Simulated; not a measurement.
NbB2:

```
CELL_PARAMETERS angstrom
3.08600 0.00000 0.00000
-1.54300 2.67255 0.00000
0.00000 0.00000 3.30600
ATOMIC_POSITIONS crystal
Nb 0.00000 0.00000 0.00000
B 0.66667 0.33333 0.50000
B 0.33333 0.66667 0.50000
```

Base run:

- Program: an electronic-structure code
- Functional: r2SCAN
- Potentials or basis: built-in PAW
- Cutoff: 500 eV (not typed: the program's choice for these potentials)
- k mesh: 10 × 10 × 8
- Occupations: fermi-dirac, width 0.05 eV
- Spin: no spin polarisation

Its results: band gap on the k mesh none (metal or under the smearing width); pressure 4.8 GPa.

Task: The run is repeated on the same cell with these changes: hubbard terms from none to Nb d U = 5 eV; hubbard projectors from none to ortho-atomic (the default). What comes out?

Result: Band gap on the k mesh none (metal or under the smearing width); pressure 6.5 GPa.

Caveats: the PAW data sets come from PBE, with cores solved anew for the run's functional, which leaves a small shift of forces and pressure; U without spin polarisation on a metal has little footing (some runs); the U is typed as a test and isn't derived for this compound (some runs).

Wall time of the runs with 3 atoms in the input: r2SCAN band structure, 4.2 s; r2SCAN+U band structure, 5 s. They ran on 2 threads of Arm Neoverse V1. The times give a sense of scale, and aren't a controlled comparison. The hosts were shared, and the program was a development build.
